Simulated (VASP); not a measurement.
Nb2AsC: core levels with PBEsol

The system is Nb2AsC.

```xyz
8
Lattice="3.3572 0.0000 0.0000 -1.6786 2.9075 0.0000 0.0000 0.0000 11.9320" Properties=species:S:1:pos:R:3 pbc="T T T"
Nb    0.0000    1.9383    4.8364
Nb    1.6786    0.9692   10.8024
Nb    1.6786    0.9692    7.0955
Nb    0.0000    1.9383    1.1296
As    1.6786    0.9692    2.9830
As    0.0000    1.9383    8.9490
C     0.0000    0.0000    5.9660
C     0.0000    0.0000    0.0000
```

The cell comes from a database or a generator and needn't be the stable form of this composition.

| Quantity | Value |
| --- | --- |
| Program | VASP 6.6.1 |
| Task | core levels |
| Functional | PBEsol |
| Potentials or basis | VASP PAW PBE potentials, release 64 (Nb_sv, As, C) |
| Cutoff | 520 eV |
| k mesh | 10 × 10 × 3 |
| Occupations | methfessel-paxton, width 0.1 eV |
| Spin | no spin polarisation |
| Further INCAR settings | ALGO = Fast; EDIFF = 1e-06 |

```json
{
  "Pressure": "-8.0 GPa",
  "Largest force": "0.312 eV/Å",
  "Band gap on the k mesh": "none (metal or under the smearing width)"
}
```

Forces in eV/Å, atoms in the order of the input:
```
Nb   0.000  0.000  0.312
Nb   0.000  0.000  0.312
Nb   0.000  0.000 -0.312
Nb   0.000  0.000 -0.312
As   0.000  0.000  0.000
As   0.000  0.000  0.000
C    0.000  0.000  0.000
C    0.000  0.000  0.000
```

Stress tensor (GPa, compression positive):
```
-8.50  0.00  0.00
 0.00 -8.50  0.00
 0.00  0.00 -6.87
```

Levels at points of the mesh, in eV from the Fermi level:
```
           k point  band 31  band 32  band 33  band 34  band 35  band 36  band 37  band 38  band 39  band 40
(0.00, 0.00, 0.00)    -1.15    -1.15    -1.15    -1.15    -0.95     0.24     0.30     0.30     0.99     1.01
(0.50, 0.00, 0.00)    -3.32    -2.80    -2.03    -0.90     1.18     1.28     1.33     1.60     1.63     1.66
```

Core levels (eV, on the scale of the bands):
```
atom                                                                levels
1 Nb  1s -18791.8, 2s -2617.0, 2p -2335.1, 3s -425.5, 3p -333.3, 3d -182.9
2 Nb  1s -18791.8, 2s -2617.0, 2p -2335.1, 3s -425.5, 3p -333.3, 3d -182.9
3 Nb  1s -18791.8, 2s -2617.0, 2p -2335.1, 3s -425.5, 3p -333.3, 3d -182.9
4 Nb  1s -18791.8, 2s -2617.0, 2p -2335.1, 3s -425.5, 3p -333.3, 3d -182.9
5 As   1s -11701.6, 2s -1470.2, 2p -1287.0, 3s -174.3, 3p -117.7, 3d -24.7
6 As   1s -11701.6, 2s -1470.2, 2p -1287.0, 3s -174.3, 3p -117.7, 3d -24.7
```

Wall time 5.6 min on 1 thread of AMD EPYC 9R45 96-Core Processor (Zen 5), with other jobs on the host, peak memory 0.29 GiB.

Caveat: the PAW data sets were made with another functional, which shifts forces and pressure a little.
